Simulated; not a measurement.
**Two states of CrCl2**

```xyz
6
Lattice="5.9656 0.0000 0.0000 0.0000 6.6146 0.0000 0.0000 0.0000 3.4831" Properties=species:S:1:pos:R:3 pbc="T T T"
Cr    0.0000    0.0000    0.0000
Cr    2.9828    3.3073    1.7415
Cl    1.6584    2.3945    0.0000
Cl    4.3071    4.2201    0.0000
Cl    4.6412    0.9128    1.7415
Cl    1.3244    5.7018    1.7415
```

Single point with HSE06. Cutoff 420 eV, PAW datasets, 3×3×5 Γ-centred k mesh, fermi-dirac filling (width 0.1 eV).

State A: Cr1 up, Cr2 up (collinear spin). State B: Cr1 up, Cr2 down (collinear spin).

Task: Which state is lower, and how do they differ?

Result: State B is lower by 2.1 meV an atom at zero smearing.

```tsv
state	free energy (meV/atom)	largest moment in a small sphere (μB)	net moment (μB/cell)	gap on mesh (eV)	pressure (GPa)	largest force (eV/Å)
A	2.1	3.44	8.00	3.13	1.9	0.12
B	0.0	3.43	0.00	3.61	1.6	0.10
```

Origin: a database entry at a rescaled volume. Caveats: an odd or shifted mesh can miss the band edges, so this level's true gap may be smaller; the exchange threshold is loose for a stress; the SCF threshold is loose for a stress.

Of two timed runs behind this (inputs of 6 atoms), the shorter needed 1.7 min of wall time and the longer 2.2 min, on 2 threads (processor not recorded). The program was a development build.
